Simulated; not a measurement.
**Structures of Hf2N2O: which is lowest?**

Plane-wave DFT with scalar-relativistic PAW potentials, cutoff 420 eV, Γ-centred meshes chosen by cell and gap, Gaussian smearing with energies taken to zero width. Every cell was relaxed (cell and atoms) in a run of its own, within the symmetry of its start. Functional: PBEsol.

Relaxed structures (starts from databases or built by putting these elements on another compound's sites):
A. P2_1/m, 10 atoms in the computed cell, a = 4.258 Å, b = 3.402 Å, c = 8.577 Å, β = 100.7°; sites (symmetry × multiplicity) Hf m × 2 + m × 2, N m × 2 + m × 2, O m × 2; start: database
B. Cc, 10 atoms in the computed cell, a = 9.314 Å, b = 5.495 Å, c = 5.806 Å, β = 123.4°; sites (symmetry × multiplicity) Hf 1 × 4 + 1 × 4, N 1 × 4 + 1 × 4, O 1 × 4; start: database

Q: Rank them by energy. Could pressure change the order?

A:
| structure | group | E − E(lowest) (meV/atom) | V (Å³/atom) | gap on mesh (eV) |
| --- | --- | --- | --- | --- |
| B | Cc | 0.0 | 12.41 | 2.38 |
| A | P2_1/m | 9.2 | 12.21 | 1.07 |

B is lowest, 9 meV/atom under A. The two lowest differ in volume by under 3 %, too little for a first-order estimate of what pressure does to that pair (other pairs aren't weighed here); with rigid cells even 3 % in favour of the higher one would need about 4 GPa. Other structures may lie lower than all of these, and vibrations aren't counted.

Spin-orbit coupling is left out, which matters for the bands of heavy elements.

Time and hardware: of two timed runs behind this (PBEsol cell relaxation; inputs of 10 atoms), the shorter needed 2.7 min of wall time and the longer 5.4 min, on 2 threads of Intel Xeon 6975P-C (Granite Rapids) or Intel Xeon Platinum 8488C (Sapphire Rapids). Launch command: `dft run input.yaml --threads 2 --pin off --max-ram 5120MiB --backend cpu --events-out ev --progress --plain --runs-dir out`. The hosts were shared, and the program was a development build.
